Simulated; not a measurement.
41K nuclear quadrupole resonance in K2CaC2O6

Cell: a structure deposited in the COD, its atoms then relaxed with PBE in this cell.

Space group R-3m:H (No. 166); a = 5.3800, c = 18.1200 Å, γ = 120.00°.

| site | Wyckoff | site symmetry | x | y | z |
| --- | --- | --- | --- | --- | --- |
| K | 6c | 3m | 0.0000 | 0.0000 | 0.2091 |
| Ca | 3a | -3m | 0.0000 | 0.0000 | 0.0000 |
| C | 6c | 3m | 0.0000 | 0.0000 | 0.5878 |
| O | 18h | .m | 0.1390 | 0.8610 | 0.5872 |

One atom of each set is listed; the run and its k-mesh use a cell of 11 atoms with edges of 6.79, 6.79, 6.79 Å.

Level of theory: DFT, PBE, plane waves and PAW (field gradients read without the response of the frozen cores, which leaves them typically 4 to 6 % off), scalar-relativistic, 420 eV cutoff, Γ-centred 5×5×5 k-points, Fermi–Dirac smearing 0.02 eV.

41K: I = 3/2, Q = 73.40 mb (year-2017 value). Static lattice, zero field.

Q: At which frequencies do the 41K NQR lines lie?

A: For I = 3/2 there is one line, ν = (|C_Q|/2)(1 + η²/3)^½.

```csv
site,atoms,V_zz (10²¹ V/m²),C_Q (MHz),η,line frequencies (MHz)
K,2,2.12,3.77,0.00,1.88
```

Q: And for ³⁹K (I = 3/2, Q = 60.30 mb) on K?

A: C_Q scales with Q to 3.10 MHz, with lines at 1.55 MHz.

An axis of threefold or higher order runs through K, so V_zz lies along it and η is zero.

The relaxation (6 steps) took 19 s of wall time (19 s of CPU time) and 0.52 GiB at its peak, on 1 thread of Intel Xeon 6975P-C (Granite Rapids) (x86_64; 16 cores open to the job, memory cap 3.0 GiB, no GPU), a shared host with a load of 0.5 a core.
